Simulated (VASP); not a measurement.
Runs of VASP 6.6.1 on ZrTiO4. The structure is orthorhombic, space group P2_12_12 (No. 18). Conventional cell: a = 4.727 Å, b = 5.079 Å, c = 5.630 Å, α = 90.00°, β = 90.00°, γ = 90.00°. Zr (site symmetry 2) is surrounded by 6 O at 2.02 to 2.20 Å. Around Ti (site symmetry 2) lie 6 O at 1.89 to 2.05 Å. Around O (site symmetry 1) lie 2 Ti at 1.89 to 2.01 Å. O (site symmetry 1) has 2 Zr at 2.02 to 2.05 Å and 1 Ti at 2.05 Å as nearest neighbours. The cell comes from a database or a generator and needn't be the stable form of this composition.

```tsv
level	potentials or basis	k mesh	cutoff (eV)	smearing	gap on the mesh (eV)	pressure (GPa)	largest force (eV/Å)
PBEsol	VASP PAW PBE potentials, release 64 (Zr_sv, Ti_sv, O_h)	4 × 4 × 4	900	gaussian 0.02 eV	2.76	-0.4	0.01
PBEsol	VASP PAW PBE potentials, release 64 (Zr_sv, Ti_sv, O)	4 × 4 × 4	700	gaussian 0.02 eV	2.76	0.0	0.01
r2SCAN	VASP PAW PBE potentials, release 64 (Zr_sv, Ti_sv, O)	4 × 4 × 4	520	gaussian 0.02 eV	3.21	(b)	(a)
PBEsol	VASP PAW PBE potentials, release 64 (Zr_sv, Ti_sv, O)	6 × 6 × 6	520	gaussian 0.02 eV	2.76	0.2	0.01
PBEsol	VASP PAW PBE potentials, release 64 (Zr_sv, Ti_sv, O)	4 × 4 × 4	520	gaussian 0.5 eV	2.76	0.2	0.01
```

Alike in all rows: task single point; no spin polarisation; cell as given.

Q: Fill in the values left out.

A: (a) 0.06; (b) 2.9.

Caveats: the PAW data sets were made with another functional, which shifts forces and pressure a little; the cutoff is under 1.25 times the usual one of these potentials, so pressure, stress and relaxed cells hold a basis-set (Pulay) error (some runs).

A k mesh can miss the band edges, and the runs leave out spin-orbit coupling on Zr.

Wall-clock times with 12 atoms in the input: PBEsol single point (4 runs), 4.5 to 11 min each; r2SCAN single point, 18 min. They ran on one MPI rank of Intel Xeon Platinum 8375C (Ice Lake). Launch command: `mpirun -np 1 vasp_std > vasp.out`. Each time covers all that its run computed. The hosts were shared, so the times are rough.
